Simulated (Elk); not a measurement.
# ZrC: Fourier components of the all-electron density

```yaml
crystal:
  lattice:
    - [0.00000, 2.35643, 2.35643]
    - [2.35643, 0.00000, 2.35643]
    - [2.35643, 2.35643, 0.00000]
  atoms:
    - { symbol: Zr, position: [0.00000, 0.00000, 0.00000] }
    - { symbol: C, position: [0.50000, 0.50000, 0.50000] }
```

Atoms are numbered in the order listed.

Conventional cell: a = 4.713 Å, b = 4.713 Å, c = 4.713 Å, α = 90.00°, β = 90.00°, γ = 90.00°. Zr (atom 1) is surrounded by 6 C at 2.36 Å. Around C (atom 2) lie 6 Zr at 2.36 Å.

The cell is the one relaxed in the Materials Project (mp-2795), not relaxed further here; entries there can be hypothetical.

All numbers below come from DFT, PBE, all-electron APW+lo, Dirac cores, scalar-relativistic bands (Elk 11.2.3 with local patches).

Settings: a Γ-centred 11×11×11 k mesh, Fermi–Dirac smearing of 0.0544 eV, R·Kmax = 8 on the mean sphere radius, lmax = 10, no spin polarisation; no run of a second program bears this one out, and levels, gaps and moments can depend on Elk's basis and start.

|F| is in electrons for the cell listed above (2 atoms), for atoms at rest (no thermal factor, no anomalous dispersion); h k l refer to that cell's reciprocal vectors, one member of each set of equal d and |F|.

```tsv
h k l	count	d (Å)	sin θ/λ (1/Å)	F modulus (e)
1 0 0	8	2.7210	0.184	27.96
1 0 1	6	2.3564	0.212	34.36
1 0 -1	12	1.6662	0.300	29.60
2 1 2	24	1.4210	0.352	23.12
0 2 0	8	1.3605	0.368	?
2 0 2	6	1.1782	0.424	24.83
0 2 -1	24	1.0812	0.462	?
2 -1 1	24	1.0538	0.474	?
3 2 3	24	0.9620	0.520	22.06
3 0 0	8	0.9070	0.551	18.08
1 -2 -2	24	0.9070	0.551	18.11
4 2 2	12	0.8331	0.600	20.20
```

Task: Fill in the row 0 2 -1.

Result: |F| = 20.07 e.

Task: Fill in the row 0 2 0.

Result: |F| = 26.71 e.

Task: Fill in the row 2 -1 1.

Result: |F| = 23.28 e.

Task: What is F(000)?

Result: The number of electrons in the cell, 46.

Cost: the Elk run behind this (2 atoms in its input) needed 43 s of wall time on one thread (processor not recorded).
